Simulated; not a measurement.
Is this SiTe2 structure stable?

It was relaxed at this level from a Materials Project cell.

The calculation used an electronic-structure code, DFT PBE, scalar-relativistic, plane waves, PAW. Plane waves to 420 eV, a 12×12×8 mesh through Γ for the 3-atom cell and 0.10 eV Gaussian smearing; no spin polarisation.

```cif
data_structure
_symmetry_space_group_name_H-M 'P 1'
_symmetry_Int_Tables_number 1
_cell_length_a 3.7969
_cell_length_b 3.7969
_cell_length_c 7.2960
_cell_angle_alpha 90.000
_cell_angle_beta 90.000
_cell_angle_gamma 120.000
_cell_volume 91.09
loop_
_atom_site_label
_atom_site_type_symbol
_atom_site_fract_x
_atom_site_fract_y
_atom_site_fract_z
_atom_site_occupancy
Si1 Si 0.00000 0.00000 0.00000 1
Te1 Te 0.33333 0.66667 0.77689 1
Te2 Te 0.66667 0.33333 0.22311 1
```

The zero of energy is the elements' standard structures at the same level; no fitted shifts are applied.

Question: These tests were run: energy against the elements; phonons on a 2×2×1 q mesh. What do they show?

Answer:

```csv
test,result
energy against the elements,+0.05 eV/atom
phonons on a 2×2×1 q mesh,no imaginary mode on the mesh
```

It fails one test: energy against the elements. It may still be a metastable minimum.

No dispersion correction is applied, so the spacing and binding between layers, chains or molecules are poorly described. These runs have no spin–orbit coupling, which can matter for Te. The reference form of Te is held partly by dispersion forces, which this level lacks. The run for the phonons used a 12×12×8 k mesh and Fermi–Dirac smearing of 0.15 eV.

Wall times, where recorded: PBE single point (3 atoms), 4.5 s; PBE cell relaxation (3 atoms), 2.6 min; PBE phonon run, 10 min. They ran on one thread of Intel Xeon Platinum 8259CL (Skylake/Cascade Lake). Launch command: `dft run input.yaml --threads 1 --pin off --max-ram 2560MiB --backend cpu --events-out ev --progress --plain --runs-dir out`. The times give a sense of scale, and aren't a controlled comparison. The hosts were shared, and the program was a development build.
